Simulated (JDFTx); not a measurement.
## BaO2: equation of state with PBEsol

The system is BaO2.

```
CELL_PARAMETERS angstrom
-1.90080 1.90080 3.38930
1.90080 -1.90080 3.38930
1.90080 1.90080 -3.38930
ATOMIC_POSITIONS crystal
Ba 0.00000 0.00000 0.00000
O 0.60930 0.60930 0.00000
O 0.39070 0.39070 0.00000
```

```json
{"Program": "JDFTx 1.7.0 (patched build)", "Task": "equation of state", "Functional": "PBEsol", "Potentials or basis": "PseudoDojo-SR-PBEsol-0.4.1-standard with smoothed tails", "Cutoff": "1143 eV", "Density cutoff": "9143 eV", "k mesh": "10 × 10 × 10", "Occupations": "fermi-dirac, width 0.05 eV", "Spin": "no spin polarisation"}
```

The equilibrium volume is 16.17 Å³/atom (rough: see the caveat) and the bulk modulus at fixed shape and positions is 90 GPa (rough).

Energy against volume, from the lowest point:
```csv
volume (Å³/atom),energy (meV/atom)
15.348,12.40
15.674,4.00
16.001,0.03
16.328,0.00
16.654,3.49
16.981,10.13
17.307,19.58
```

Caveat: this release of the barium file is off; the cell was scaled at fixed shape and fractional positions, which overstates the stiffness of a crystal with free parameters, most of all of layers and chains; the fit is rough or its minimum lies at the end of the range. Spin-orbit coupling is left out, which matters for the levels of Ba.
